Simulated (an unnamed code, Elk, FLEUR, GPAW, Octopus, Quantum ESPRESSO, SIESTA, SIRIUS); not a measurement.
# SnSe: programs and potentials compared

```
CELL_PARAMETERS angstrom
0.00000 3.01000 3.01000
3.01000 0.00000 3.01000
3.01000 3.01000 0.00000
ATOMIC_POSITIONS crystal
Sn 0.00000 0.00000 0.00000
Se 0.50000 0.50000 0.50000
```

Measurements of this composition are mostly on another form, of space group No. 62.

Alike in all runs: task single point; functional PBEsol; k mesh 8 × 8 × 8; occupations fermi-dirac, width 0.05 eV; no spin polarisation; no spin-orbit coupling. Pressure is positive in compression and, in plane waves, holds the error of the finite cutoff.

| program and potentials | plane-wave cutoff (eV) | notes | band gap (eV) | pressure (GPa) |
| --- | --- | --- | --- | --- |
| GPAW, PAW data sets generated for this functional | 600 | 10 valence electrons an atom on average | 0.66 | -2.10 |
| SIESTA, files PseudoDojo sr-pbesol-0.4.1-standard, DZP (energy shift 0.003 Ry; two zetas on semicore shells) | - | atomic basis; 15 valence electrons an atom on average | 0.55 | -0.28 |
| Elk, all-electron APW+lo, large basis | - | - | 0.65 | - |
| Octopus, pseudodojo_pbesol (PseudoDojo 0.4, PBEsol) | - | 15 valence electrons an atom on average | 0.64 | - |
| FLEUR, all-electron, FLAPW | - | - | 0.65 | - |
| SIRIUS, PseudoDojo 0.4.1 PBEsol standard (scalar relativistic) | 1177 | 15 valence electrons an atom on average | 0.64 | -1.91 |
| unnamed code, all-electron LAPW, scalar-relativistic | - | - | 0.65 | -1.93 |
| SIRIUS, all-electron FP-LAPW, apw+lo standard | - | - | 0.65 | - |
| Quantum ESPRESSO, GBRV 1.5 PBEsol | 925 | 10 valence electrons an atom on average | 0.65 | -2.09 |

The band gap spans 0.55 (SIESTA, files PseudoDojo sr-pbesol-0.4.1-standard, DZP (energy shift 0.003 Ry; two zetas on semicore shells)) to 0.66 eV (GPAW, PAW data sets generated for this functional), with all-electron results at 0.65. The pressure spans -2.10 (GPAW, PAW data sets generated for this functional) to -0.28 GPa (SIESTA, files PseudoDojo sr-pbesol-0.4.1-standard, DZP (energy shift 0.003 Ry; two zetas on semicore shells)), with all-electron results at -1.93. Spin-orbit coupling, left out here, moves the band edges of heavy atoms. Rows in atomic bases carry the error of their basis and grid, which can be large.

Differences between rows come from potentials, basis sets and numerical settings, since the functional is the same but for its coding. Runs on potential files found faulty are left out.

Run times (inputs of 2 atoms): PBEsol single point in the unnamed code, 7.4 s on one thread. Each time covers all that its run computed. The hosts were shared with other jobs. The unnamed code was a development build. Quantum ESPRESSO was version 7.5.
